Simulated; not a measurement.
# LaMg: further runs on the relaxed cell

An exercise on one series of results from a longer session: the logs are not shown, and one member is left open.

Computed with an electronic-structure code (DFT PBE, scalar-relativistic, plane waves, PAW, unless a step's input says otherwise).

1 further run of the same task is left out (set aside as unsound or not needed).

### The starting structure

Symmetry: Pm-3m, No. 221, cubic system. The conventional cell has a = 3.965 Å, b = 3.965 Å, c = 3.965 Å, α = 90.00°, β = 90.00°, γ = 90.00°. Around La (site symmetry m-3m) lie 8 Mg at 3.43 Å. Mg (site symmetry m-3m) is surrounded by 8 La at 3.43 Å.

Structure file:

```cif
data_structure
_symmetry_space_group_name_H-M 'P 1'
_symmetry_Int_Tables_number 1
_cell_length_a 3.9650
_cell_length_b 3.9650
_cell_length_c 3.9650
_cell_angle_alpha 90.000
_cell_angle_beta 90.000
_cell_angle_gamma 90.000
_cell_volume 62.33
loop_
_atom_site_label
_atom_site_type_symbol
_atom_site_fract_x
_atom_site_fract_y
_atom_site_fract_z
_atom_site_occupancy
La1 La 0.50000 0.50000 0.50000 1
Mg1 Mg 0.00000 0.00000 0.00000 1
```

This cell was relaxed beforehand with the same method: volume 31.17 Å³/atom, gap on the mesh none (metal).

Set-up of the first run:

File input.yaml:

```yaml
crystal:
  lattice:
    - [3.965, 0.0, 0.0]
    - [0.0, 3.965, 0.0]
    - [0.0, 0.0, 3.965]
  atoms:
    - { symbol: La, position: [0.5, 0.5, 0.5] }
    - { symbol: Mg, position: [0.0, 0.0, 0.0] }
basis:
  ecutwfc: 420
kpoints:
  mp_grid: { grid: [10, 10, 10] }
  band_path:
    path:
      - [[0.0, 0.0, 0.0], [0.0, 0.5, 0.0], [0.5, 0.5, 0.0], [0.0, 0.0, 0.0], [0.5, 0.5, 0.5], [0.0, 0.5, 0.0]]
      - [[0.5, 0.5, 0.5], [0.5, 0.5, 0.0]]
    npoints: 14
hamiltonian:
  xc: pbe
scf:
  occupations: { method: gaussian, width: 0.1 }
  n_extra_bands: 6
output:
  forces: true
  stress: true
  eigenvalues: true
  populations: true
  dos: { projected: true, de: 0.02, nscf_kmesh: { grid: [15, 15, 15] } }
  bader: true
```

Launch:

```sh
dft run input.yaml --threads 1 --pin off --max-ram 2560MiB --backend cpu --events-out ev --progress --plain --runs-dir out
```

Steps of the session up to this table: Bands, states and charges; Relaxing with PBEsol; The cell under LDA; The cell under PBE+D3(BJ).

One of the session's tables, all rows but one given; the rest of the session is left out.

It belongs to the step «Relaxed cells side by side». 

| functional | a (Å) | b (Å) | c (Å) | volume (Å³/atom) |
| --- | --- | --- | --- | --- |
| PBE | 3.965 | 3.965 | 3.965 | 31.17 |
| PBEsol | 3.906 | 3.906 | 3.906 | 29.79 |
| LDA | ? | ? | ? | ? |
| PBE+D3(BJ) | 3.896 | 3.896 | 3.896 | 29.57 |

Q: Estimate the row for LDA from the others.

The run gave: a (Å): 3.857; b (Å): 3.857; c (Å): 3.857; volume (Å³/atom): 28.69. In the column «a (Å)» it is the lowest.

Caveats from the session: The projections leave out shells that the potentials don't hold, such as empty d states.

Wall times with 2 atoms in the input, where recorded: PBE cell relaxation, 12 s; PBEsol cell relaxation, 23 s; PBE single point, 23 s; PBE+D3(BJ) cell relaxation, 25 s; LDA cell relaxation, 30 s; PBE single point with spin-orbit coupling, 73 s. They ran on one thread of Arm Neoverse N1. Each time covers all that its run computed. The hosts were shared, and the program was a development build.
